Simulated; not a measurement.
Competing spin states in NiPbF₆

```yaml
crystal:
  lattice:
    - [5.21000, 3.00799, 9.33333]
    - [-2.60500, 1.50400, 4.66667]
    - [0.00000, -3.00799, 4.66667]
  atoms:
    - { symbol: Ni, position: [0.00000, 0.00000, 0.00000] }
    - { symbol: Pb, position: [0.25000, 0.50000, 0.50000] }
    - { symbol: F, position: [0.11950, 0.61900, 0.90200] }
    - { symbol: F, position: [0.45100, 0.23900, 0.61900] }
    - { symbol: F, position: [0.30950, 0.90200, 0.23900] }
    - { symbol: F, position: [0.38050, 0.38100, 0.09800] }
    - { symbol: F, position: [0.04900, 0.76100, 0.38100] }
    - { symbol: F, position: [0.19050, 0.09800, 0.76100] }
    - { symbol: Ni, position: [0.50000, 0.00000, 0.00000] }
    - { symbol: Pb, position: [0.75000, 0.50000, 0.50000] }
    - { symbol: F, position: [0.61950, 0.61900, 0.90200] }
    - { symbol: F, position: [0.95100, 0.23900, 0.61900] }
    - { symbol: F, position: [0.80950, 0.90200, 0.23900] }
    - { symbol: F, position: [0.88050, 0.38100, 0.09800] }
    - { symbol: F, position: [0.54900, 0.76100, 0.38100] }
    - { symbol: F, position: [0.69050, 0.09800, 0.76100] }
```

Computed with plane-wave PAW DFT: r2SCAN, 500 eV cutoff, 3×5×5 Γ-centred mesh, fermi-dirac occupations of width 0.050 eV. The atoms are fixed and numbered as listed; spin is collinear, without spin-orbit coupling.

The cycle has several fixed points for this cell. Moments (μB):

```csv
state,Ni1,Ni9,other atoms together,size of the net moment a cell
A,1.69,-1.69,0.00,0.00
B,1.70,1.70,0.45,4.00
C,0.00,0.00,0.00,0.00
```

Site moments are taken in small spheres that don't touch (radius about 0.4 of the atom's shortest bond), so those of the magnetic atoms read low, and they needn't add up to the net moment. State C was run without spin polarisation.

Task: What is the order in energy at zero smearing?

Result: State A (antiparallel, compensated) comes first by a margin too small to trust; B (parallel moments) lies 0.4 meV above it, C (without moments) lies 199 meV above it, all counted an atom of the cell. The two lowest differ by only 2.8 meV for each atom with a column above, which mesh or functional could overturn.

Task: Which states have a gap on the mesh, and what pressure does each exert on this cell?

Result: A: gap 0.86 eV, -1.6 GPa; B: gap 0.78 eV, -1.6 GPa; C: no gap, -1.3 GPa (positive in compression).

Task: What does magnetism gain here?

Result: 199 meV an atom of the cell, or 1593 meV for each Ni atom, against state C, which has none. A run without spin would miss this and give wrong energies and forces. That state isn't the paramagnet, which keeps its moments, so this is no ordering energy.

The cell is that of a Crystallography Open Database entry, unchanged but doubled along one cell vector so that moments can oppose.

Caveats: only orders that fit this cell and collinear spins were tried, so the true order may need a larger cell or canted moments; atoms and cell are not relaxed, and each state would relax in its own way; semilocal functionals without U often misplace the states of 3d oxides, halides and chalcogenides; the k mesh is coarse, so differences of a few meV are uncertain where a state is a metal; one start a pattern, so a lower state of the same pattern may exist; the nearest magnetic atoms form triangles, which frustrates antiparallel coupling, so the true order may be non-collinear or need another cell.
